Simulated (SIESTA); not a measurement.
# NbC (Niobocarbide) under changes of volume

One of the cells (11.158 Å³/atom); the others are scaled copies at fixed shape and fractional positions:

```
Nb C
1.0
     0.00000    2.23455    2.23455
     2.23455    0.00000    2.23455
     2.23455    2.23455    0.00000
Nb C
1 1
Direct
  0.00000 0.00000 0.00000
  0.50000 0.50000 0.50000
```

- Program: SIESTA 5.4.2
- Functional: PBEsol
- Potentials or basis: PseudoDojo 0.4 standard (PBEsol files)
- Basis: DZP (energy shift 0.003 Ry; two zetas on semicore shells)
- Grid cutoff: 800 Ry
- Energy shift: 0.003 Ry
- k mesh: 10 × 10 × 10
- Occupations: fermi-dirac, width 0.05 eV
- Spin: no spin polarisation

```tsv
volume (Å³/atom)	energy over the lowest point (meV/atom)	pressure (GPa)
10.488	?	?
10.711	20.32	14.4
10.934	5.35	7.2
11.158	0.00	0.6
11.381	3.38	-5.4
11.604	14.78	-10.8
11.827	33.34	-15.6
```

Question: What does the run at 10.488 Å³/atom give?

Answer: Energy over the lowest point 45.97 meV/atom; pressure 22.6 GPa.

Worked out: A Birch-Murnaghan fit of order 3 (a polynomial in V^(-2/3)) to the other rows has its minimum at 11.18 Å³/atom with B0 = V·E''(V) = 312 GPa and B' = 3.8. It gives 45.87 meV/atom at 10.488 Å³/atom, against the run's 45.97, and -dE/dV = 22.4 GPa, against 22.6.

Energies are extrapolated to zero smearing.

Caveats: the basis of atomic orbitals isn't converged, which shifts pressures, moduli and gaps.

Cost: 7 timed runs behind this (PBEsol single point; inputs of 2 atoms) needed 2.3 to 2.6 min of wall time each (median 2.4 min), on one thread of Intel Xeon Platinum 8259CL (Skylake/Cascade Lake). Launch command of the longest: `siesta < NbC.fdf > NbC.out 2>&1`. The hosts were shared, so the times are rough.
